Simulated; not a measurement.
The cell is COD entry 1537998, as deposited and not checked against the literature; nothing was relaxed. Its inner coordinates are ideal values, not refined ones.

YSi₂Rh₂: DFT, PBE, all-electron PAW with datasets made for the crystal, scalar-relativistic.

```yaml
crystal:
  lattice:
    - [-2.0155, 2.0155, 4.96]
    - [2.0155, -2.0155, 4.96]
    - [2.0155, 2.0155, -4.96]
  atoms:
    - { symbol: "Y", position: [0.0, 0.0, 0.0] }
    - { symbol: Si, position: [0.375, 0.375, 0.0] }
    - { symbol: Si, position: [0.625, 0.625, 0.0] }
    - { symbol: Rh, position: [0.75, 0.25, 0.5] }
    - { symbol: Rh, position: [0.25, 0.75, 0.5] }
kpoints:
  mp_grid: { grid: [8, 8, 11] }
  band_path:
    path:
      - [0.0, 0.0, 0.0]
      - [0.0, 0.0, 0.5]
      - [0.25, 0.25, 0.25]
      - [0.0, 0.5, 0.0]
      - [0.0, 0.0, 0.0]
      - [0.5, 0.5, -0.5]
      - [0.2912802445, 0.7087197555, -0.2912802445]
      - [-0.2912802445, 0.2912802445, 0.2912802445]
      - [0.0, 0.0, 0.0]
    npoints: 8
scf:
  occupations: { method: fermi_dirac, width: 0.05 }
hamiltonian:
  xc: pbe
  pseudopotentials: { kind: all_electron, datasets: crystal }
output:
  forces: true
  stress: true
  eigenvalues: true
  efg: { contact_densities: true }
```

Output:

```
Warning: crystal.symmetry: narrowed to the stabiliser of the k-point mesh — unitary ops 16 → 4; excluded 12 operations that carry a point of the 8×8×11 mesh (shift [0, 0, 0]) off the mesh (the run samples exactly the mesh kpoints.mp_grid names, as under crystal.symmetry.detect: false, and its converged state has the mesh's symmetry, not the crystal's; ε∞, the Born charges and the force constants of a linear response (`dielectric:` by the response, `phonons.method: dfpt`) are averaged over those of the crystal's operations that the state keeps within a tolerance, where `mesh_tensors`, `unaveraged_element` or `gamma_mean_max_change_ev_ang2` stands beside them; a row that `dielectric.field_direction` solves alone is averaged likewise, with nothing beside; a Γ-centred mesh of equal divisions is mapped onto itself by every operation and keeps the whole group, as does a half-shifted one under kpoints.further_shifts: images)
basis.fft_grid_basis auto: the FFT boxes are laid along the combinations [[1, 0, 1], [0, 1, 1], [0, 0, 1]] of the cell's own vectors, 4.031, 4.031 and 5.721 Å long. The dense box has 24×24×36 points. Along the cell's own vectors, as sized, it would have 36×36×36, 2.25 times as many. Of the 16 symmetry operations that the crystal satisfies within crystal.symmetry.tolerance (time reversal apart; of a slab, those that keep its plane) the dense box along the cell's own vectors carries 16, and the one as laid loses 12 of those. basis.fft_grid_basis: typed keeps the cell's own vectors: state it where this run's energies or levels are differenced outside the engine with another run's, or held beside a run that keeps those vectors.
hamiltonian.pseudopotentials.datasets: crystal makes datasets for this crystal and solves the spheres of its atoms anew in each pass: cutoff 260.0 eV, the density's 1300.0 eV; for an error of 0.50 meV an atom under PBE, 2.5 meV for the cell; an energy difference from a run of another recipe may be off by several times the error for the cell, under r2SCAN by more, where some 0.1 meV an atom stays at smaller errors; Si in spheres of 0.990 Å, 4 of its electrons in bands, 8 on its site; Y in spheres of 1.376 Å, 11 of its electrons in bands; Rh in spheres of 1.376 Å, 17 of its electrons in bands; only band paths and densities of states list, in semicore columns, the levels of the semicore shells that are solved separately: 2s of Si, 2p of Si
band count auto-derived: 39 (N_el = 53.0; filled up to band 27; 32 by the electrons, moments and atoms)
Y, Rh: output.efg is read without spin–orbit coupling, which moves field gradients at and beside such atoms by some per cent and up to a factor of two; PAW files take it under magnetization.noncollinear and magnetization.spin_orbit
Engine: dft
Pseudopotentials: kind: all_electron
Pseudopotential: Y, paw, valence charge 11, recommended cutoff 260 eV (normal), Koelling and Harmon's equation, gaussian nucleus
Pseudopotential: Si, paw, valence charge 12, recommended cutoff 260 eV (normal), Koelling and Harmon's equation, gaussian nucleus
Pseudopotential: Rh, paw, valence charge 17, recommended cutoff 260 eV (normal), Koelling and Harmon's equation, gaussian nucleus
Functional definition: PBE
  parameter kappa = 0.804
  parameter beta = 0.06672455060314922
  exchange = pbe_x(kappa = kappa, mu = beta*pi^2/3)
  correlation = pbe_c(beta = beta)
Crystal: 5 atoms, lattice volume = 80.595 Å³
Basis set: ecut = 260 eV, 769 PW (Γ), FFT grids on a1+a3, a2+a3, a3, exchange–correlation on 48×48×72 points (8 copies of the dense FFT grid, shifted against one another)
Bands: 39, of which v1, the nominal top of the filled ones, is band 27 counted from 1 (26 counted from 0)
Symmetry: 4 space group operations
k-points: 201 of 704
Non-local potential: Y, projectors of the file, l = 0: 2, l = 1: 2, l = 2: 1
Non-local potential: Si, projectors of the file, l = 0: 1, l = 1: 1
Non-local potential: Rh, projectors of the file, l = 0: 3, l = 1: 2, l = 2: 2
PAW form: soft (Blöchl's): semilocal exchange-correlation on the pseudo side does not see the compensation charge
PAW one-centre angular grid: Y, 590 points (default); XC on its mesh's 1893 points in the sphere
PAW one-centre angular grid: Si, 110 points (default); XC on its mesh's 1891 points in the sphere
PAW one-centre angular grid: Rh, 590 points (default); XC on its mesh's 1879 points in the sphere
Initial density: superposition of atomic densities (neutral atoms: chi_scale 0, normalization atom)
Initial wavefunctions: pseudopotential atomic-orbital guess
Functional: x = pbe(κ = 0.804, μ = 0.2195149727645171), c = pbe(β = 0.06672455060314922)
iter 1 solved again at ethr=1.53e-2 eV; its pass at ethr=1.00e-1 eV (dr2=8.10e0 eV) is discarded
SCF iter   1: F=—  HF=-368285.722564 eV  |F-HF|=—  |Δ(HF+E_count)|=         —  Δρ=1.02e-1  dr2=9.55e0  ethr=1.53e-2  ⟨swp⟩=2.1  Hψ=39936  notcnv=0
preconditioner: auto → Kerker (q_TF=auto, 2.544 Å⁻¹)  [metal: Δε(μ)=0.012 eV  Ē_g=11.821 eV  σ=0.050 eV  W_gap=0.06  n_scr=32 (ndim 8)  ℏωp=24.5 eV  f_vac=0.000  D(μ)=2.10/eV (n_scr^D=10)]
iter 2 solved again at ethr=1.19e-3 eV; its pass at ethr=1.53e-2 eV (dr2=6.30e-1 eV) is discarded
SCF iter   2: F=—  HF=-368284.246106 eV  |F-HF|=—  |Δ(HF+E_count)|=    1.48e0  Δρ=2.48e-2  dr2=6.24e-1  ethr=1.19e-3  ⟨swp⟩=2.4  Hψ=34573  notcnv=0  defer=8
SCF iter   3: F=—  HF=-368284.011550 eV  |F-HF|=—  |Δ(HF+E_count)|=   2.35e-1  Δρ=1.57e-2  dr2=2.48e-1  ethr=1.18e-3  ⟨swp⟩=2.7  Hψ=15892  notcnv=0  defer=3
SCF iter   4: F=—  HF=-368284.056517 eV  |F-HF|=—  |Δ(HF+E_count)|=   4.50e-2  Δρ=1.51e-2  dr2=3.29e-1  ethr=4.68e-4  ⟨swp⟩=3.0  Hψ=21148  notcnv=0
SCF iter   5: F=—  HF=-368284.031528 eV  |F-HF|=—  |Δ(HF+E_count)|=   2.50e-2  Δρ=2.53e-3  dr2=4.89e-3  ethr=4.68e-4  ⟨swp⟩=3.1  Hψ=16961  notcnv=0
SCF iter   6: F=—  HF=-368284.037530 eV  |F-HF|=—  |Δ(HF+E_count)|=   6.00e-3  Δρ=3.66e-3  dr2=1.32e-2  ethr=9.23e-6  ⟨swp⟩=3.0  Hψ=18361  notcnv=0
SCF iter   7: F=—  HF=-368284.036269 eV  |F-HF|=—  |Δ(HF+E_count)|=   1.26e-3  Δρ=1.51e-3  dr2=2.30e-3  ethr=9.23e-6  ⟨swp⟩=2.1  Hψ=13449  notcnv=0  defer=8
SCF iter   8: F=—  HF=-368284.035967 eV  |F-HF|=—  |Δ(HF+E_count)|=   3.03e-4  Δρ=7.26e-5  dr2=8.06e-6  ethr=4.34e-6  ⟨swp⟩=2.8  Hψ=13579  notcnv=0  defer=1
SCF iter   9: F=—  HF=-368284.035972 eV  |F-HF|=—  |Δ(HF+E_count)|=   5.42e-6  Δρ=4.07e-5  dr2=1.29e-6  ethr=1.52e-8  ⟨swp⟩=3.6  Hψ=19428  notcnv=0
SCF iter  10: F=-368284.035972 eV  HF=-368284.035972 eV  |F-HF|=4.21e-8  |Δ(HF+E_count)|=   1.04e-7  Δρ=1.07e-5  dr2=9.55e-8  ethr=2.44e-9  ⟨swp⟩=3.0  Hψ=14918  notcnv=0
SCF 1 converged in 10 iterations: F = -368284.035964 eV  dr2 = 9.55e-8
  Residual-converged pass: ⟨swp⟩=4.0  Hψ=19522  notcnv=0  max |occ|·‖R‖ = 6.6e-6 eV (tolerance 6.7e-6 eV)  dr2=9.01e-8  dr2_onsite=7.57e-8  max |Δocc| = 1.5e-8
  greatest PAW one-centre occupation: 1.000 electrons in one spin orbital (limit 2), on the Rh atom at site 4 (counted from 0), in its partial waves of l = 1
NSCF: frozen V_eff on 65 k-points
SCF converged after 10 iterations
Free energy (F): -368284.035964 eV
Harris-Foulkes:  -368284.035965 eV  (|F-HF|=4.21e-8)
Internal energy: -368284.016547 eV  (E = F + TS)
E sigma→0 (E₀):  -368284.026256 eV
Entropy (-TS):   -0.019418 eV (-3.884 meV/atom)
Past the cutoff: the bands carry plane waves up to 1.75 times it, of which those up to 1.5 times it add -0.000360 eV an atom, each by itself; the spheres take 0.000257 eV an atom off the energy for waves past 1.75 times it
By the cutoff:   a pressure is off by up to 0.007 GPa (1.2 times the spheres' own share and the shells' term, over an atom's volume, and 0.004 GPa: a bound that held against runs at twice the plane waves)
Past the cutoffs: a stress includes 0.0011 GPa for waves and charges beyond them, in addition to the slope of what the spheres take
In the spheres:  the bands' charges fall short by 2.4e-7 e at most (sound up to 1e-3), those of shells solved beside the bands by 6.5e-8 e (sound up to 5e-4)
Fermi energy:    17.339499 eV
--- Per-component energies (eV) ---
  The terms above E_closure are by the made datasets' own strengths, without shells solved beside the bands.
--- Forces (eV/Å), atoms counted from 1 ---
  atom   1  Y      0.00000000     0.00000000     0.00000000
  atom   2  Si     0.00293912     0.00293912     0.78991209
  atom   3  Si    -0.00293912    -0.00293912    -0.78991209
  atom   4  Rh    -0.00273632     0.00273632     0.00000000
  atom   5  Rh     0.00273632    -0.00273632     0.00000000
  max |Σ_I F_I| component: 1.11e-16 eV/Å
--- Stress (GPa, compression-positive) ---
        4.833953       0.031233      -0.015451
        0.031233       4.833953      -0.015451
       -0.015451      -0.015451       4.510001
  P = ⅓ Tr σ = 4.7260 GPa (47.260 kbar)
  It holds what live shells' own plane waves past their cutoff add
--- PAW observables at the nuclei: V_zz in 10²¹ V/m², potentials from the cell's mean, atoms counted from 1 ---
  atom   1  Y  V_zz =    -3.377700   η = 0.0173   by run symmetry: allowed
            electrostatic potential = -5721.023967 V   contact ρ = 443958.462354 e/Å³
  atom   2  Si V_zz =    +1.061503   η = 0.0037   by run symmetry: allowed
            electrostatic potential = -1367.721559 V   contact ρ = 12819.718608 e/Å³
  atom   3  Si V_zz =    +1.061503   η = 0.0037   by run symmetry: allowed
            electrostatic potential = -1367.721559 V   contact ρ = 12819.718608 e/Å³
  atom   4  Rh V_zz =    -1.968888   η = 0.0967   by run symmetry: allowed
            electrostatic potential = -7022.460806 V   contact ρ = 789911.771177 e/Å³
  atom   5  Rh V_zz =    -1.968888   η = 0.0967   by run symmetry: allowed
            electrostatic potential = -7022.460806 V   contact ρ = 789911.771177 e/Å³
--- Band table (eV; the first three rows and the last of 201) ---
  k-point 0: bands = ["-61.5623", "-61.5254", "-29.6209", "-29.6196", "-29.4171", "-29.4158", "-29.3993", "-29.3515", "-25.1292", "-5.1709", "-5.1280", "-5.1276", "6.3934", "9.2758", "10.9037", "12.3748", "12.4168", "12.4179", "14.0965", "14.6600", "14.6605", "15.1391", "15.5478", "15.9115", "16.4046", "16.4052", "16.8560", "17.2527", "19.6655", "19.6659", "20.0987", "21.2591", "21.7035", "23.0132", "23.0135"]
  k-point 1: bands = ["-61.5608", "-61.5268", "-29.6218", "-29.6033", "-29.4357", "-29.4142", "-29.3973", "-29.3533", "-25.1283", "-5.1693", "-5.1386", "-5.1353", "6.5436", "9.3341", "11.0533", "12.1699", "12.5174", "12.5784", "13.7469", "14.4902", "15.0311", "15.0335", "15.5284", "15.7482", "15.8818", "16.3849", "16.7743", "17.5746", "18.5529", "19.9908", "20.6773", "21.4776", "22.2981", "22.6294", "22.6895"]
  k-point 2: bands = ["-61.5568", "-61.5307", "-29.6278", "-29.5560", "-29.4856", "-29.4098", "-29.3920", "-29.3582", "-25.1259", "-5.1651", "-5.1648", "-5.1559", "6.9462", "9.4858", "11.3487", "11.9377", "12.7999", "12.8780", "13.3743", "13.7585", "14.8779", "15.3364", "15.3367", "15.3710", "15.3955", "16.3306", "16.6101", "17.7630", "17.8704", "20.7481", "20.9398", "21.5827", "21.7964", "22.7056", "23.7722"]
  k-point 200: bands = ["-61.5619", "-61.5258", "-29.6202", "-29.6165", "-29.4218", "-29.4153", "-29.3999", "-29.3518", "-25.1270", "-5.1891", "-5.1283", "-5.1275", "7.5321", "7.8537", "11.0774", "12.3268", "12.3888", "12.4605", "13.3313", "14.0198", "14.2769", "14.4417", "15.8899", "16.5925", "16.6154", "17.4139", "17.6622", "18.7872", "19.7439", "20.6541", "20.7871", "21.0927", "21.4998", "22.6089", "22.7274"]
```

Spin polarisation is left out, and whether a magnetic state lies lower isn't shown here.

The run behind this (5 atoms in its input) took 76 s of wall time on 2 threads (processor not recorded). The program was a development build.
